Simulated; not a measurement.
InAs: the change of energy above lowest point with volume scale

Free energy against uniform scaling of the volume at fixed shape and fractions; periodic cell, basis, potentials, k mesh and filling as listed. The results are calculated, by an electronic-structure code.

The cell before it is scaled or strained (space group Fm-3m, No. 225):
```
CELL_PARAMETERS angstrom
0.00000 2.85310 2.85310
2.85310 0.00000 2.85310
2.85310 2.85310 0.00000
ATOMIC_POSITIONS crystal
In 0.50000 0.50000 0.50000
As 0.00000 0.00000 0.00000
```

Settings of every row: functional r2SCAN; dispersion none; potentials PAW; wave cutoff 517.02 eV; density cutoff 2068.1 eV; k mesh 6x6x6; k shift 0x0x0; occupations fermi dirac; smearing width 0.1 eV; spin none.

Limits: coarse k mesh, up to 40 meV an atom off; the cell comes from a prototype or a list of computed structures and needn't be the stable phase.

```csv
row,volume scale,V (Å³/atom),energy above lowest point (meV/atom)
1,0.9231,21.439,27.6
2,0.9487,22.033,?
3,0.9744,22.63,1.3
4,1,23.225,0
5,1.0256,23.819,4.9
6,1.0513,24.416,15.5
7,1.0769,25.011,30.9
```

Question: what energy above lowest point should row 2 give?

Worked fit of energy above lowest point. Take u = (V_r/V)^(2/3) − 1 with V_r = 23.522 Å³ an atom, which is twice the finite (Eulerian) strain; such expansions in the strain, on which the Birch-Murnaghan equation of state is built, carry the rest volume and the bulk modulus. The shown rows have u = 0.06377, 0.02611, 0.00851, -0.00833, -0.02456, -0.04009. Least squares give energy above lowest point = 1.63 − 292.5 × u + 10961 × u² meV/atom; a straight line predicts inner rows, each left out in turn, worse (root mean square 12 against 0.16 meV/atom). The rows lie off it by 0.0, -0.2, 0.1, 0.1, 0.1, -0.1. Its lowest point lies at u = 0.0133, or V = 23.06 Å³ an atom, and the curvature there gives the bulk modulus at fixed shape and fractions, B = (4/9)(1 + u)² E″(u)/V = 69.5 GPa. The withheld row has u = 0.04456, so the fit gives 1.63 − 292.5 × (0.04456) + 10961 × (0.04456)² = 10.4 meV/atom.

The calculation gave 10 meV/atom. The fit lies 0.4 meV/atom (4 % of the value, 1.3 % of the column's range) above it; its largest miss of a shown row is 0.2 meV/atom.

Timing: 7 timed runs behind this (inputs of 2 atoms) took 2.2 to 5.1 s of wall time each (median 4 s), on one thread of Intel Xeon at 2.3 GHz. The hosts were shared, so the times are rough. The program was a development build.
